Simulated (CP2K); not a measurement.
Runs of CP2K 2026.2 on WS2. The cell holds a slab with vacuum, 3 atoms: a = 3.184 Å, b = 3.184 Å, c = 16.951 Å, α = 90.00°, β = 90.00°, γ = 120.00°. 

```tsv
task	level	potentials or basis	cell	k mesh	smearing	EPS_DEFAULT	NGRIDS	EXTRAPOLATION	optimiser	most steps	gap on the mesh (eV)	largest force (eV/Å)
relaxation of cell and atoms	LDA	GTH_POTENTIALS W GTH-PADE-q14, S GTH-PADE-q6; TZVP-MOLOPT-PBE-GTH basis	relaxed	7 × 7 × 2	fermi-dirac 0.1 eV	1.0E-9	5	USE_PREV_P	BFGS	40	1.86	0.01
band structure	TASK	POTENTIAL_UZH W GTH-SCAN-q14, S GTH-SCAN-q6; TZVP-MOLOPT-SCAN-GTH basis	as given	10 × 10 × 2	fermi-dirac 0.05 eV	1.0E-9	4	-	-	-	2.10	0.01
band structure	LDA	GTH_POTENTIALS W GTH-PADE-q14, S GTH-PADE-q6; TZVP-MOLOPT-PBE-GTH basis	as given	10 × 10 × 2	fermi-dirac 0.01 eV	1.0E-9	5	-	-	-	1.95	0.73
band structure	r2SCAN	POTENTIAL_UZH W GTH-SCAN-q14, S GTH-SCAN-q6; TZVP-MOLOPT-SCAN-GTH basis	as given	10 × 10 × 2	fermi-dirac 0.1 eV	1.0E-9	5	-	-	-	(a)	0.15
band structure	LDA	GTH_POTENTIALS W GTH-PADE-q14, S GTH-PADE-q6; TZVP-MOLOPT-PBE-GTH basis	as given	10 × 10 × 2	fermi-dirac 0.05 eV	1.0E-10	5	-	-	-	1.95	0.73
```

Alike in all rows: no spin polarisation.

**Question.** Fill in the values left out.

**Answer.** (a) 2.04.

Caveats: spin-orbit coupling is left out, which moves the levels of the heavy elements; the basis of atomic orbitals isn't converged, which shifts pressures, moduli and gaps; the printed path begins after the first move (some runs); the potentials were made for another functional, which shifts forces and pressure (some runs).

A k mesh can miss the band edges, and the runs leave out spin-orbit coupling on W.

Not every run made on this cell is shown here.

Wall time of the runs with 3 atoms in the input: LDA band structure (2 runs), 19 to 22 s each on one thread; r2SCAN band structure, 69 s on one thread; TASK band structure, 74 s on one thread; LDA cell relaxation, 5.9 min on 2 threads. They ran on various AMD EPYC and Arm Neoverse processors. Launch command of the longest: `OMP_NUM_THREADS=2 cp2k.psmp -i ws2_vcrelax.inp -o ws2_vcrelax.out`. Each time covers all that its run computed. The hosts were shared with other jobs.
